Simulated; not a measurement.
TlBi2: experiment and calculation

**Measured values to compare with.**

“Superconductivity in TlBi2 with a large Kadowaki-Woods ratio”, 2022, arxiv:2204.04863 reports, for a powder of TlBi2: lattice constant a 5.68 ± 0.02 Å; lattice constant c 3.37 ± 0.01 Å.

The results are compared with them further down.

Computed with DFT PBE, scalar-relativistic, plane waves, PAW.

Settings: cutoff 420 eV, Γ-centred mesh 9×9×12 on the computed 3-atom cell, Gaussian smearing of 0.10 eV; no spin polarisation.

Relaxed structure, symmetry kept:

```xyz
3
Lattice="5.7653 0.0000 0.0000 -2.8826 4.9929 0.0000 0.0000 0.0000 3.3955" Properties=species:S:1:pos:R:3 pbc="T T T"
Tl    0.0000    0.0000    0.0000
Bi    2.8826    1.6643    1.6977
Bi    0.0000    3.3286    1.6977
```

```
Space group                                                       : P6/mmm (No. 191)
Volume per atom                                                   : 32.58 Å³
Formation energy from the elements' standard states (uncorrected) : -0.017 eV/atom
Kohn–Sham band gap                                                : none (metal)
Density of states at the Fermi level                              : 1.63 states/eV per cell
Löwdin character within 0.5 eV of the Fermi level                 : Bi 6p 66 %, Tl 6p 23 %
Bader charges (e)                                                 : Tl (1 in the cell) 0.10, Bi (2 in the cell) -0.05
```

Spin-orbit coupling is left out, which matters for the bands of heavy elements.

Measured lattice constant a of TlBi2: 5.68 Å (powder; the paper above). This calculation gives 5.765 Å (+1.5 %). The measured value has few digits, which limits the comparison. Measured lattice constant c of TlBi2: 3.37 Å (powder; the paper above). This calculation gives 3.395 Å (+0.8 %). The calculation is for 0 K without zero-point motion.

Time and hardware: 3 timed runs behind this (inputs of 2 to 3 atoms) needed 9.3 to 48 s of wall time each, on one thread (processor not recorded). For example: PBE single point, 48 s. The program was a development build.
